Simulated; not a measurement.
# C (R-3m): further runs, part 2 of 2

Earlier steps stand in the parts before.

**4. Single point, BLYP+D3(BJ), 10.25 Å³/atom (volume scaled by 0.94)**

The input, input.yaml:

```yaml
crystal:
  lattice:
    - [1.2080139297, 0.6974471676, 8.1135346977]
    - [-1.2080139297, 0.6974471676, 8.1135346977]
    - [0.0, -1.394894335, 8.1135346977]
  atoms:
    - { symbol: C, position_ang: [0.0, 0.0, 2.121845428] }
    - { symbol: C, position_ang: [0.0, 0.0, 18.349165856] }
    - { symbol: C, position_ang: [0.0, 0.0, 5.991438237] }
    - { symbol: C, position_ang: [0.0, 0.0, 22.218758665] }
hamiltonian:
  xc: blyp
  pseudopotentials: { kind: paw, accuracy: stringent }
  dispersion: d3bj
kpoints:
  mp_grid: { grid: [12, 12, 12] }
scf:
  occupations: { method: tetrahedron }
output:
  forces: true
  stress: true
  write_density: true
  write_potential: true
  elf: true
  volumetric_format: npy
```

Potentials or basis: SSSP precision PAW.

Run with:

```console
> dft run input.yaml --threads 2 --pin off --max-ram 5120MiB --backend cpu --events-out ev --progress --plain --runs-dir out
```

Log:

```text
Warning: output.forces, output.stress, relax.cell or npt_langevin: where a Kohn–Sham band that disperses or a degenerate level is filled in part under the method tetrahedron, the forces or the stress that this run publishes need not agree with its energy (scf.occupations.method in the input reference, under Limitations); prefer a smearing scheme for the forces or the stress
Warning: The stringent table, which hamiltonian.pseudopotentials names, holds the potential of the library's standard table for C (one content_sha256, or a second file that the publisher made of the same generator input, which states another). The run takes no other species from the library, so that hamiltonian.pseudopotentials.accuracy: standard would change no potential of it. The deck needs no change, but a comparison with a run at hamiltonian.pseudopotentials.accuracy: standard does not test the potential of C. With hamiltonian.pseudopotentials.accuracy and source left out a run reads another potential of C, from this project's own files. To test it, run on another potential, such as that of hamiltonian.pseudopotentials: {kind: paw}
Warning: RAYON_NUM_THREADS=2 ignored (pool sized by the plan → 2); use --threads N
basis.fft_grid_basis auto: the FFT boxes are laid along the combinations [[1, -1, 0], [0, 1, 0], [0, -1, 1]] of the cell's own vectors, 2.416, 8.233 and 2.416 Å long. The dense box has 32×108×32 points. Along the cell's own vectors, as sized, it would have 108×108×108, 11.39 times as many. Of the 12 symmetry operations that the crystal satisfies within crystal.symmetry.tolerance (time reversal apart; of a slab, those that keep its plane) the dense box along the cell's own vectors carries 12, and the one as laid loses 8 of those. basis.fft_grid_basis: typed keeps the cell's own vectors: state it where this run's energies or levels are differenced outside the engine with another run's, or held beside a run that keeps those vectors. Those combinations have planes normal to reciprocal vector 3, as the cell's own vectors have. Each planar average written beside output.write_density, output.write_potential has a row for each plane of the box: 32. The volumetric files lie along those combinations, not along the cell's own vectors: a cube or XSF file states them, and fields.json those of NumPy files.
Engine: dft, aarch64-unknown-linux-gnu
Pseudopotentials: kind: paw
Pseudopotential: C, paw, valence charge 4, recommended cutoff 612.256191 eV (normal), C.paw
Functional definition: BLYP
  parameter beta = 0.0042
  parameter a = 0.04918
  parameter b = 0.132
  parameter c = 0.2533
  parameter d = 0.349
  exchange = b88_x(beta = beta)
  correlation = lyp_c(a = a, b = b, c = c, d = d)
Crystal: 4 atoms, lattice volume = 41.015 Å³
Basis set: ecut = 612.256191 eV, 1401 PW (Γ), FFT grids on a1−a2, a2, −a2+a3, exchange–correlation on 64×216×64 points (8 copies of the dense FFT grid, shifted against one another)
Bands: 12, of which v1, the nominal top of the filled ones, is band 8 counted from 1 (7 counted from 0)
Symmetry: 12 space group operations
Space group: R-3m (ITA 166), of the structure as read, at distance tolerance 3.4e-5 Å
k-points: 189 of 1728
Non-local potential: C, projectors of the file, l = 0: 2, l = 1: 2
PAW form: compensated (Kresse and Joubert's): semilocal exchange-correlation on the pseudo side sees the compensation charge
PAW frozen core: C, regenerated for the run's functional, and the local potential with it (the file was generated under x = pbe(κ = 0.804, μ = 0.2195149727645171), c = pbe(β = 0.06672455060314922))
PAW one-centre angular grid: C, 110 points (default); XC on 64 Gauss nodes
Initial density: superposition of atomic densities (chi_scale 0.1, normalization cell)
Initial wavefunctions: pseudopotential atomic-orbital guess
[... 9 lines left out ...]
SCF iter   8: F=-1007.891226 eV  HF=-1007.891226 eV  |F-HF|=7.90e-9  |Δ(HF+E_count)|=   7.83e-8  Δρ=8.32e-6  dr2=2.19e-8  ethr=6.25e-10  ⟨swp⟩=11.1  Hψ=17114  notcnv=0
SCF 1 converged in 8 iterations: F = -1007.891226 eV  dr2 = 2.19e-8
SCF converged after 8 iterations
Stability not checked: this state was not tested for a lower state beside it, because cold or Methfessel-Paxton smearing, or corrected tetrahedra, fill the levels in a way that the test cannot read (fill_not_monotonic; see scf.lower_state_search)
Free energy (F): -1007.891226 eV
Harris-Foulkes:  -1007.891226 eV  (|F-HF|=7.90e-9)
Internal energy: -1007.891226 eV  (E = F + TS)
E sigma→0 (E₀):  -1007.891226 eV
Fermi energy:    5.758482 eV
--- Per-component energies (eV) ---
  E_band       = -56.347889
  E_kinetic    = 411.365263
  E_local      = -898.002619  (includes V_loc(G=0)·N_el)
  E_nonlocal   = 93.049503
  E_hartree    = 299.635950
  E_xc         = -253.456020
  E_vxc        = -253.153243  (∫ρ·V_xc dr)
  E_paw        = -341.236859  (= ΣΔE_a)
  E_vpaw       = -8.875833  (= ΣTr[D̂ρ^β])
  E_aug_tail   = -0.000095  (compensation charges beyond the density's cutoff)
  E_ewald      = -318.302374
  E_disp       = -0.950594  (pairwise vdW)
  E_core_change = 0.006620  (= ΣΔE_core)
  E_smearing   = -0.000000  (= −TS)
  E_closure    = -0.000000  (closes the sum)
  Σ components = -1007.891226   (vs F -1007.891226, Δ=0.00e0)
--- Forces (eV/Å), atoms counted from 1 ---
  atom   1  C      0.00000000     0.00000000     0.01210487
  atom   2  C     -0.00000000     0.00000000     0.00610384
  atom   3  C      0.00000000    -0.00000000    -0.00610384
  atom   4  C     -0.00000000    -0.00000000    -0.01210487
  max |Σ_I F_I| component: 1.73e-18 eV/Å
--- Stress (GPa, compression-positive) ---
       28.282819      -0.000000      -0.000000
       -0.000000      28.282819      -0.000000
       -0.000000      -0.000000      -2.797577
  P = ⅓ Tr σ = 17.9227 GPa (179.227 kbar)
--- Band table (eV; the first three rows and the last of 189) ---
  k-point 0: bands = ["-14.1009", "-14.0380", "-2.4804", "-1.7919", "2.6956", "2.6956", "2.6983", "2.6983", "8.7346", "12.6173", "14.6525", "14.6525"]
  k-point 1: bands = ["-13.9318", "-13.8699", "-2.2716", "-1.5908", "2.0467", "2.0507", "2.3451", "2.3480", "8.9602", "12.8045", "14.7308", "14.7431"]
  k-point 2: bands = ["-13.4264", "-13.3674", "-1.6501", "-0.9930", "0.3998", "0.4075", "1.5231", "1.5264", "9.6379", "13.3507", "14.7385", "14.7723"]
  k-point 188: bands = ["-14.0828", "-14.0566", "-2.2508", "-2.0564", "2.6952", "2.6952", "2.6988", "2.6988", "9.9904", "10.4710", "14.6502", "14.6502"]
```

Run time: 6.9 s. Hardware: 2 threads of Arm Neoverse V1, shared host; peak memory 0.48 GiB.

What came out:

* Free energy: -1007.8912 eV
* Pressure: 17.9 GPa
* Largest force: 0.012 eV/Å
* Band gap on the k mesh: 0.21 eV, direct

Caveat: with tetrahedron occupations forces and stress needn't match the slope of the energy.

**5. Single point, BLYP+D3(BJ), 10.47 Å³/atom (volume scaled by 0.96)**

The input, input.yaml:

```yaml
crystal:
  lattice:
    - [1.2165213504, 0.7023589292, 8.1706741485]
    - [-1.2165213504, 0.7023589292, 8.1706741485]
    - [0.0, -1.4047178582, 8.1706741485]
  atoms:
    - { symbol: C, position_ang: [0.0, 0.0, 2.136788494] }
    - { symbol: C, position_ang: [0.0, 0.0, 18.478389591] }
    - { symbol: C, position_ang: [0.0, 0.0, 6.033632854] }
    - { symbol: C, position_ang: [0.0, 0.0, 22.375233952] }
hamiltonian:
  xc: blyp
  pseudopotentials: { kind: paw, accuracy: stringent }
  dispersion: d3bj
kpoints:
  mp_grid: { grid: [12, 12, 12] }
scf:
  occupations: { method: tetrahedron }
output:
  forces: true
  stress: true
```

Run with:

```console
> dft run input.yaml --threads 2 --pin off --max-ram 5120MiB --backend cpu --events-out ev --progress --plain --runs-dir out
```

Wall time 5.5 s (2 threads of Arm Neoverse V1, shared host); peak memory 0.48 GiB.

The run converged. Its results:

| Property | Result |
| --- | --- |
| Free energy | -1007.9715 eV |
| Pressure | 11.7 GPa |
| Largest force | 0.013 eV/Å |
| Band gap on the k mesh | 0.20 eV, direct |

Caveat: with tetrahedron occupations forces and stress needn't match the slope of the energy.

**6. Single point, BLYP+D3(BJ), 10.69 Å³/atom (volume scaled by 0.98)**

The input, input.yaml:

```yaml
crystal:
  lattice:
    - [1.2249114179, 0.7072029369, 8.2270254061]
    - [-1.2249114179, 0.7072029369, 8.2270254061]
    - [0.0, -1.4144058737, 8.2270254061]
  atoms:
    - { symbol: C, position_ang: [0.0, 0.0, 2.151525432] }
    - { symbol: C, position_ang: [0.0, 0.0, 18.605830788] }
    - { symbol: C, position_ang: [0.0, 0.0, 6.07524543] }
    - { symbol: C, position_ang: [0.0, 0.0, 22.529550787] }
hamiltonian:
  xc: blyp
  pseudopotentials: { kind: paw, accuracy: stringent }
  dispersion: d3bj
kpoints:
  mp_grid: { grid: [12, 12, 12] }
scf:
  occupations: { method: tetrahedron }
output:
  forces: true
  stress: true
  write_density: true
  write_potential: true
  elf: true
  volumetric_format: npy
```

Potentials or basis: SSSP precision PAW.

Run with:

```console
> dft run input.yaml --threads 2 --pin off --max-ram 5120MiB --backend cpu --events-out ev --progress --plain --runs-dir out
```

Wall time 7.7 s (2 threads of Arm Neoverse V1, shared host); peak memory 0.49 GiB.

Results (log left out):

- Free energy: -1008.0194 eV
- Pressure: 6.0 GPa
- Largest force: 0.014 eV/Å
- Band gap on the k mesh: 0.19 eV, direct

Caveat: with tetrahedron occupations forces and stress needn't match the slope of the energy.

**7. Single point, BLYP+D3(BJ), 10.91 Å³/atom**

The input, input.yaml:

```yaml
crystal:
  lattice:
    - [1.2331880975, 0.7119814801, 8.2826151019]
    - [-1.2331880975, 0.7119814801, 8.2826151019]
    - [0.0, -1.4239629601, 8.2826151019]
  atoms:
    - { symbol: C, position_ang: [0.0, 0.0, 2.166063207] }
    - { symbol: C, position_ang: [0.0, 0.0, 18.731549675] }
    - { symbol: C, position_ang: [0.0, 0.0, 6.116295631] }
    - { symbol: C, position_ang: [0.0, 0.0, 22.681782099] }
hamiltonian:
  xc: blyp
  pseudopotentials: { kind: paw, accuracy: stringent }
  dispersion: d3bj
kpoints:
  mp_grid: { grid: [12, 12, 12] }
scf:
  occupations: { method: tetrahedron }
output:
  forces: true
  stress: true
  write_density: true
  write_potential: true
  elf: true
  volumetric_format: npy
```

Run with:

```console
> dft run input.yaml --threads 2 --pin off --max-ram 5120MiB --backend cpu --events-out ev --progress --plain --runs-dir out
```

Run time: 7.8 s. Hardware: 2 threads of Arm Neoverse V1, shared host; peak memory 0.49 GiB.

The run converged. Its results:

- Free energy: -1008.0380 eV
- Pressure: 0.9 GPa
- Largest force: 0.014 eV/Å
- Band gap on the k mesh: 0.18 eV, direct

Caveat: with tetrahedron occupations forces and stress needn't match the slope of the energy.

**8. Single point, BLYP+D3(BJ), 11.13 Å³/atom (volume scaled by 1.02)**

The input, input.yaml:

```yaml
crystal:
  lattice:
    - [1.2413551441, 0.7166967267, 8.3374684561]
    - [-1.2413551441, 0.7166967267, 8.3374684561]
    - [0.0, -1.4333934532, 8.3374684561]
  atoms:
    - { symbol: C, position_ang: [0.0, 0.0, 2.180408414] }
    - { symbol: C, position_ang: [0.0, 0.0, 18.855603288] }
    - { symbol: C, position_ang: [0.0, 0.0, 6.156802081] }
    - { symbol: C, position_ang: [0.0, 0.0, 22.831996954] }
hamiltonian:
  xc: blyp
  pseudopotentials: { kind: paw, accuracy: stringent }
  dispersion: d3bj
kpoints:
  mp_grid: { grid: [12, 12, 12] }
scf:
  occupations: { method: tetrahedron }
output:
  forces: true
  stress: true
```

Run with:

```console
> dft run input.yaml --threads 2 --pin off --max-ram 5120MiB --backend cpu --events-out ev --progress --plain --runs-dir out
```

Run time: 5.1 s. Hardware: 2 threads of Arm Neoverse V1, shared host; peak memory 0.48 GiB.

The run converged. Its results:

```yaml
Free_energy: -1008.0304 eV
Pressure: -3.6 GPa
Largest_force: 0.014 eV/Å
Band_gap_on_the_k_mesh: 0.18 eV, direct
```

Caveat: with tetrahedron occupations forces and stress needn't match the slope of the energy.

**9. Single point, BLYP+D3(BJ), 11.34 Å³/atom (volume scaled by 1.04)**

The input, input.yaml:

```yaml
crystal:
  lattice:
    - [1.2494161177, 0.7213507319, 8.3916093787]
    - [-1.2494161177, 0.7213507319, 8.3916093787]
    - [0.0, -1.4427014637, 8.3916093787]
  atoms:
    - { symbol: C, position_ang: [0.0, 0.0, 2.194567307] }
    - { symbol: C, position_ang: [0.0, 0.0, 18.978045701] }
    - { symbol: C, position_ang: [0.0, 0.0, 6.196782435] }
    - { symbol: C, position_ang: [0.0, 0.0, 22.980260829] }
hamiltonian:
  xc: blyp
  pseudopotentials: { kind: paw, accuracy: stringent }
  dispersion: d3bj
kpoints:
  mp_grid: { grid: [12, 12, 12] }
scf:
  occupations: { method: tetrahedron }
output:
  forces: true
  stress: true
```

Potentials or basis: SSSP precision PAW.

Run with:

```console
> dft run input.yaml --threads 2 --pin off --max-ram 5120MiB --backend cpu --events-out ev --progress --plain --runs-dir out
```

It took 5.3 s on 2 threads of Arm Neoverse V1, shared host; peak memory 0.5 GiB.

The run converged. Its results:

- Free energy: -1007.9993 eV
- Pressure: -7.7 GPa
- Largest force: 0.015 eV/Å
- Band gap on the k mesh: 0.17 eV, direct

Caveat: with tetrahedron occupations forces and stress needn't match the slope of the energy.

**10. Single point, BLYP+D3(BJ), 11.56 Å³/atom (volume scaled by 1.06)**

The input, input.yaml:

```yaml
crystal:
  lattice:
    - [1.2573743967, 0.7259454464, 8.4450605611]
    - [-1.2573743967, 0.7259454464, 8.4450605611]
    - [0.0, -1.4518908928, 8.4450605611]
  atoms:
    - { symbol: C, position_ang: [0.0, 0.0, 2.20854582] }
    - { symbol: C, position_ang: [0.0, 0.0, 19.098928232] }
    - { symbol: C, position_ang: [0.0, 0.0, 6.236253451] }
    - { symbol: C, position_ang: [0.0, 0.0, 23.126635864] }
hamiltonian:
  xc: blyp
  pseudopotentials: { kind: paw, accuracy: stringent }
  dispersion: d3bj
kpoints:
  mp_grid: { grid: [12, 12, 12] }
scf:
  occupations: { method: tetrahedron }
output:
  forces: true
  stress: true
```

Run with:

```console
> dft run input.yaml --threads 2 --pin off --max-ram 5120MiB --backend cpu --events-out ev --progress --plain --runs-dir out
```

It took 6 s on 2 threads of Arm Neoverse V1, shared host; peak memory 0.52 GiB.

It converged, with:

- Free energy: -1007.9470 eV
- Pressure: -11.4 GPa
- Largest force: 0.015 eV/Å
- Band gap on the k mesh: 0.17 eV, direct

Caveat: with tetrahedron occupations forces and stress needn't match the slope of the energy.

**11. Equation of state, BLYP+D3(BJ)**

No new run: the results of the series are fitted here.

Results:

```yaml
Equilibrium_volume: 10.95 Å³/atom
Bulk_modulus_at_fixed_shape_and_positions: 236 GPa
Pressure_derivative_of_the_bulk_modulus: 4.3
```

Energy against volume, from the lowest point:
| volume (Å³/atom) | energy (meV/atom) |
| --- | --- |
| 10.254 | 36.70 |
| 10.472 | 16.63 |
| 10.690 | 4.66 |
| 10.908 | 0.00 |
| 11.126 | 1.90 |
| 11.345 | 9.68 |
| 11.563 | 22.76 |

Caveat: the potentials were made for another functional, which shifts forces and pressure; the cell was scaled at fixed shape and fractional positions, which overstates the stiffness of a crystal with free parameters, most of all of layers and chains.

**12. Overview**

```tsv
task	level	potentials or basis	spin	cell	k mesh	cutoff (eV)	smearing	points for each segment of the path	gap on the mesh (eV)	pressure (GPa)	largest force (eV/Å)
band structure	PBEsol+D3(BJ)-ATM	PseudoDojo stringent (PBEsol files)	off	cell strained at random at fixed volume	10 × 9 × 10	1116	tetrahedron	14	0.83	3.4	0.16
ladder of functionals	exchange-only PBE+D3(BJ)	built-in PAW	collinear, antiferromagnetic start	as given	12 × 12 × 12	420	methfessel-paxton 0.1 eV	-	0.19	10.5	0.01
equation of state	BLYP+D3(BJ)	SSSP precision PAW	off	as given	12 × 12 × 12	612	tetrahedron	-	-	-	-
```

Caveats: with tetrahedron occupations forces and stress needn't match the slope of the energy (some runs); the PAW data sets come from PBE, with cores solved anew for the run's functional, which leaves a small shift of forces and pressure (some runs); the dispersion damping was fitted for another functional or another form of the correction (some runs); the starting moments weren't kept (some runs); the potentials were made for another functional, which shifts forces and pressure (some runs); the cell was scaled at fixed shape and fractional positions, which overstates the stiffness of a crystal with free parameters, most of all of layers and chains (some runs).

Total energies depend on the potentials used, so only differences within one code and one set of settings carry meaning.
